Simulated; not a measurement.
# Eu, settings compared

The input file (plane waves):

```yaml
crystal:
  lattice:
    - [0.0, 0.0, 4.58446246]
    - [-4.58446246, 4.58446246, 0.0]
    - [2.29223123, 2.29223123, -2.29223123]
  atoms:
    - { symbol: Eu, position: [0.0, 0.0, 0.0], spin: 7.1 }
    - { symbol: Eu, position: [0.5, 0.5, 0.0], spin: 7.1 }
kpoints:
  mp_grid: { grid: [6, 3, 6], shift: [0, 0, 0] }
magnetization:
  spin_polarized: true
scf:
  occupations: { method: gaussian, width: 0.09 }
hamiltonian:
  pseudopotentials: { kind: paw }
  xc: pbe
basis:
  ecutwfc: 420
output:
  forces: true
  stress: true
  eigenvalues: true
```

Run with:

```bash
dft run input.yaml --threads 1 --pin off --max-ram 2560MiB --backend cpu --events-out ev --progress --plain --runs-dir out
```

Origin of the cell: a database entry, scaled a little.

Output of this run (shortened):

```
SCF iter   1: F=—  HF=-17530.611560 eV  Δρ=4.75e-2  dr2=7.92e-1  dr2_m=9.01e-1  M=14.464 μB ∫|m|=14.464 μB
SCF iter   2: F=—  HF=-17531.286532 eV  Δρ=2.96e-2  dr2=2.65e-1  dr2_m=3.76e-1  M=14.479 μB ∫|m|=14.479 μB
SCF iter   3: F=—  HF=-17532.196164 eV  Δρ=1.66e-2  dr2=1.57e-1  dr2_m=8.60e-2  M=14.625 μB ∫|m|=14.625 μB  defer=9
SCF iter   4: F=—  HF=-17532.824064 eV  Δρ=5.26e-3  dr2=7.39e-2  dr2_m=3.50e-3  M=14.775 μB ∫|m|=14.775 μB  defer=11
SCF iter   5: F=—  HF=-17532.890006 eV  Δρ=1.08e-3  dr2=4.45e-3  dr2_m=1.35e-4  M=14.751 μB ∫|m|=14.751 μB  defer=33
[… 2 lines left out …]
SCF iter   8: F=—  HF=-17532.892538 eV  Δρ=2.56e-5  dr2=7.84e-7  dr2_m=2.39e-7  M=14.740 μB ∫|m|=14.740 μB  defer=46
SCF iter   9: F=—  HF=-17532.892540 eV  Δρ=3.94e-5  dr2=1.27e-6  dr2_m=3.74e-7  M=14.742 μB ∫|m|=14.742 μB  defer=46
SCF iter  10: F=—  HF=-17532.892542 eV  Δρ=8.16e-6  dr2=5.55e-8  dr2_m=2.35e-8  M=14.743 μB ∫|m|=14.743 μB  defer=46
SCF iter  11: F=—  HF=-17532.892542 eV  Δρ=2.90e-6  dr2=9.53e-9  dr2_m=2.08e-9  M=14.743 μB ∫|m|=14.743 μB  defer=46
SCF iter  12: F=-17532.892542 eV  HF=-17532.892542 eV  Δρ=2.53e-6  dr2=5.51e-9  dr2_m=1.45e-9  M=14.743 μB ∫|m|=14.743 μB
SCF 1 converged in 12 iterations: F = -17532.892542 eV  dr2 = 5.51e-9
the search or the solves at the SCF's close seem to have found levels that the self-consistency loop had missed (the run counts 2). By its estimate they hold under 1e-12 electrons; where the […]
SCF converged after 12 iterations
Magnetization: 14.7433 μB (24.3717 up, 9.6283 down)
Absolute magnetization: 14.7433 μB (∫|ρ↑−ρ↓|, with the PAW one-centre terms)
Spin contamination: 0.0083 ħ² per cell (⟨S²⟩ above its minimum at these occupations)
Per-site moments (μB) at R_I (Å): [(7.096700, 1.637733), (7.096700, 1.637733)]
Free energy (F): -17532.892542 eV
Harris-Foulkes:  -17532.892542 eV  (|F-HF|=4.85e-9)
Internal energy: -17532.879761 eV  (E = F + TS)
E sigma→0 (E₀):  -17532.886152 eV
Entropy (-TS):   -0.012781 eV (-6.390 meV/atom)
Fermi energy:    7.789462 eV
--- Per-component energies (eV) ---
  E_band       = -139.537880
  E_kinetic    = 696.013011
  E_local      = -4558.555703  (includes V_loc(G=0)·N_el)
  E_nonlocal   = 953.104184
  E_hartree    = 1809.681352
  E_xc         = -350.680792
  E_vxc        = -400.679945  (∫ρ·V_xc dr)
  E_paw        = -12778.965955  (= ΣΔE_a)
  E_vpaw       = -448.788251  (= ΣTr[D̂ρ^β])
  E_aug_tail   = -0.000000  (compensation charges beyond the density's cutoff)
  E_ewald      = -3303.475858
  E_smearing   = -0.012781  (= −TS)
  Σ components = -17532.892542   (vs F -17532.892542, Δ=0.00e0)
--- Forces (eV/Å), atoms counted from 1 ---
  atom   1  Eu    -0.000000     0.000000     0.000000
  atom   2  Eu    -0.000000     0.000000     0.000000
  max |Σ_I F_I| component: 0.0 eV/Å
--- Stress (GPa, compression-positive) ---
       -1.443166      -0.008182       0.000000
       -0.008182      -1.443166       0.000000
        0.000000       0.000000      -1.515748
  P = ⅓ Tr σ = -1.4674 GPa (-14.674 kbar)
```

The same input was run again with these changes:

1. `scf.occupations.width` 0.09 → 0.05; `hamiltonian.xc` pbe → rpbe
2. `scf.mixing.preconditioner` default → local_kerker
3. `hamiltonian.hubbard` default → { sites: [{ species: Eu, l: f, u_eff: 4.0 }], double_counting: fll }
4. `kpoints.mp_grid.grid` [6, 3, 6] → [0, 3, 6]; `scf.max_iter` default → 60

```tsv
run	end	SCF iterations	P (GPa)	max force component (eV/Å)	moment (μB)	ΔE(σ→0) (meV/atom)
base	converged	12	-1.47	0.000	14.74	0
1	converged	11	-0.45	0.000	14.80	–
2	converged	10	-1.47	0.000	14.74	0.00
3	converged	13	-0.45	0.000	14.75	–
4	input refused	0	–	–	–	–
```

Energies are compared only where functional, datasets, charge and starting cell are the same.

Caveats of the base run: f shells without a U or exact exchange are poorly placed; no spin-orbit coupling, though heavy elements are present; one start, so the magnetic state may not be the lowest; the k mesh is coarse if the cell is a metal; typed moments were cut to what the open shells hold.

Run 1: forces of this functional can be a tenth off on datasets made under PBE.

The base run ran for 15 s on 1 thread of Arm Neoverse V2, with other jobs on the host, peak memory 0.44 GiB, from the program's own first density.
